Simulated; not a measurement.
Wanted: the native input for a run.

* Task: band structure
* Functional: PBE
* Potentials or basis: all-electron LAPW, scalar-relativistic
* Cutoff: 288 eV (chosen from the basis error)
* Basis error allowed: 0.001 eV/atom
* k mesh: 10 × 10 × 10
* Occupations: fermi-dirac, width 0.05 eV
* Spin: no spin polarisation

Crystal: NbC (Niobocarbide).

```
CELL_PARAMETERS angstrom
0.00000 2.23455 2.23455
2.23455 0.00000 2.23455
2.23455 2.23455 0.00000
ATOMIC_POSITIONS crystal
Nb 0.00000 0.00000 0.00000
C 0.50000 0.50000 0.50000
```

One way to write it, as run:

input.yaml

```yaml
crystal:
  lattice:
    - [0.0, 2.23455, 2.23455]
    - [2.23455, 0.0, 2.23455]
    - [2.23455, 2.23455, 0.0]
  atoms:
    - { symbol: Nb, position: [0.0, 0.0, 0.0] }
    - { symbol: C, position: [0.5, 0.5, 0.5] }
kpoints:
  mp_grid: { grid: [10, 10, 10] }
  band_path:
    path:
      - [0.0, 0.0, 0.0]
      - [0.5, 0.0, 0.5]
      - [0.5, 0.25, 0.75]
      - [0.375, 0.375, 0.75]
      - [0.0, 0.0, 0.0]
      - [0.5, 0.5, 0.5]
      - [0.625, 0.25, 0.625]
      - [0.5, 0.25, 0.75]
    npoints: 12
scf:
  occupations: { method: fermi_dirac, width: 0.05 }
hamiltonian:
  xc: pbe
  pseudopotentials: { kind: all_electron, lapw: { basis_error: 0.001 } }
output:
  forces: true
  stress: true
  eigenvalues: true
```

Potentials or basis: all-electron LAPW, scalar-relativistic.

Command:

```sh
$ dft run input.yaml --threads 1 --pin off --max-ram 3072MiB --backend cpu --events-out ev --progress --plain --runs-dir out
```

It gave:

```json
{
  "Pressure": "3.2 GPa",
  "Band gap along the path": "none (metal or under the smearing width)"
}
```

Wall time 11 s on 1 thread of Arm Neoverse V2, with other jobs on the host, peak memory 0.29 GiB.
